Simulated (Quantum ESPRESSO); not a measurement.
Sn2Pt under changes of volume

One of the cells (22.102 Å³/atom); the others are scaled copies at fixed shape and fractional positions:

```
Pt Sn
1.0
     0.00000    3.21250    3.21250
     3.21250    0.00000    3.21250
     3.21250    3.21250    0.00000
Pt Sn
1 2
Cartesian
  0.0000 0.0000 0.0000
  4.8187 4.8187 4.8187
  1.6062 1.6062 1.6062
```

* Program: Quantum ESPRESSO 7.5
* Functional: PBE
* Dispersion: D3(BJ)
* Potentials or basis: PseudoDojo 0.4.1 SR PBE standard
* Cutoff: 1143 eV
* Density cutoff: 4572 eV
* k mesh: 7 × 7 × 7
* Occupations: fermi-dirac, width 0.05 eV
* Spin: no spin polarisation

```tsv
volume (Å³/atom)	energy over the lowest point (meV/atom)	pressure (GPa)
20.776	69.34	12.2
21.218	?	?
21.660	19.28	6.0
22.102	6.25	3.4
22.544	0.09	1.1
22.986	0.00	-0.9
23.428	5.32	-2.8
```

What does the run at 21.218 Å³/atom give?

Energy over the lowest point 39.99 meV/atom; pressure 8.9 GPa.

Worked out: A Birch-Murnaghan fit of order 3 (a polynomial in V^(-2/3)) to the other rows has its minimum at 22.77 Å³/atom with B0 = V·E''(V) = 107 GPa and B' = 5.0. It gives 39.98 meV/atom at 21.218 Å³/atom, against the run's 39.99, and -dE/dV = 9.0 GPa, against 8.9.

Energies are extrapolated to zero smearing.

Caveats: pairwise dispersion overbinds metals, which lowers pressure and volume.

Run times: 7 timed runs behind this (PBE+D3(BJ) single point; inputs of 3 atoms) took 74 to 97 s of wall time each (median 88 s), on one thread of Arm Neoverse V1. Launch command: `OMP_NUM_THREADS=1 pw.x -in pw.in > pw.out`. The hosts were shared with other jobs.
